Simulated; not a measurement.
MgO2: the effect of exact exchange

The system is MgO2.

```
CELL_PARAMETERS angstrom
1.60476 0.92651 3.49398
-1.60476 0.92651 3.49398
0.00000 -1.85302 3.49398
ATOMIC_POSITIONS crystal
Mg 0.00000 0.00000 0.00000
O 0.57121 0.57121 0.57121
O 0.42879 0.42879 0.42879
```

The cell comes from a database or a generator and needn't be the stable form of this composition.

Alike in all runs:

| Property | Result |
| --- | --- |
| Program | unnamed code |
| Task | single point |
| Functional | HSE06 form with a typed share of exact exchange |
| Potentials or basis | built-in PAW |
| Cutoff | 420 eV (not typed: the program's choice for these potentials) |
| k mesh | 5 × 5 × 5 |
| Occupations | fermi-dirac, width 0.05 eV |
| Spin | no spin polarisation |

| exact exchange | gap on the mesh (eV) | pressure (GPa) | largest force (eV/Å) |
| --- | --- | --- | --- |
| 0.05 | 3.01 | -1.9 | 0.27 |
| 0.1 | 3.44 | -3.2 | 0.46 |
| 0.15 | 3.89 | -4.4 | 0.64 |
| 0.2 | 4.33 | -5.6 | 0.82 |
| 0.25 | 4.77 | -6.8 | 0.99 |
| 0.3 | 5.22 | -8.0 | 1.15 |
| 0.4 | ? | ? | ? |
| 0.5 | 7.02 | -12.4 | 1.78 |

Q: What does the run with exact exchange 0.4 give?

A: gap on the mesh 6.12 eV; pressure -10.2 GPa; largest force 1.47 eV/Å.

Worked out: A straight line through the other rows of the gap on the mesh, of slope 8.92 eV per unit of exact exchange, gives 6.12 eV, against the run's 6.12. A straight line through the other rows of the pressure, of slope -23.3 GPa per unit of exact exchange, gives -10.2 GPa, against the run's -10.2. A parabola through the other rows of the largest force, of slope 3.12 eV/Å per unit of exact exchange there, gives 1.48 eV/Å, against the run's 1.47.

Caveats: all runs use coarse meshes; odd divisions of the mesh miss points on the zone boundary, where band edges often lie, so the gap on the mesh can be too wide; the PAW data sets come from PBE, with cores solved anew for the run's functional, which leaves a small shift of forces and pressure; the thresholds are loose for stress; forces of over 1 eV/Å show positions far from the minimum, so gaps and moduli don't describe the material at rest (some runs).

A k mesh can miss the band edges.

Time and hardware: 8 timed runs behind this (inputs of 3 atoms) needed 5.3 to 6.5 s of wall time each (median 5.9 s), on 2 threads of Intel Xeon 6975P-C (Granite Rapids). Launch command: `dft run input.yaml --threads 2 --pin off --max-ram 5632MiB --backend cpu --events-out ev --progress --plain --runs-dir out`. The hosts were shared, and the program was a development build.
